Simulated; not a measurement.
The system is LaSi3Rh.

```
La Rh Si
1.0
    -2.13487    2.13487    4.93463
     2.13487   -2.13487    4.93463
     2.13487    2.13487   -4.93463
La Rh Si
1 1 3
Direct
  0.99950 0.99950 0.00000
  0.65453 0.65453 0.00000
  0.76202 0.26202 0.50000
  0.26202 0.76202 0.50000
  0.41193 0.41193 0.00000
```

The cell is a database's computed one.

Base run:

```yaml
Program: an electronic-structure code
Functional: PBEsol
Potentials_or_basis: built-in PAW
Cutoff: 420 eV
Density_cutoff: 1680 eV
k_mesh: 9 × 9 × 9
Occupations: fermi-dirac, width 0.05 eV
Spin: no spin polarisation
Hubbard_terms: La f U = 3 eV, Rh d U = 3 eV
```

Its results: band gap on the k mesh none (metal or under the smearing width); pressure -2.4 GPa; largest force 0.120 eV/Å.

Problem. The run is repeated on the same cell with these changes: hubbard terms from La f U = 3 eV, Rh d U = 3 eV to La f U = 8 eV, Rh d U = 8 eV. What comes out?

Solution. Band gap on the k mesh none (metal or under the smearing width); pressure -1.6 GPa; largest force 0.250 eV/Å.

Caveats: the magnetic or orbital state may not be the lowest; U without spin polarisation on a metal has little footing; the PAW data sets come from PBE, with cores solved anew for the run's functional, which leaves a small shift of forces and pressure; the U is typed as a test and isn't derived for this compound; the density of states is complete only up to the lowest level of the last band computed.

Not every run made on this cell is shown here.

Time and hardware: of two timed runs behind this (inputs of 5 atoms), the shorter needed 76 s of wall time and the longer 77 s, on one thread of Intel Xeon at 2.3 GHz. Launch command: `dft run input.yaml --threads 1 --pin off --max-ram 3584MiB --backend cpu --events-out ev --progress --plain --runs-dir out`. The hosts were shared with other jobs. The program was a development build.
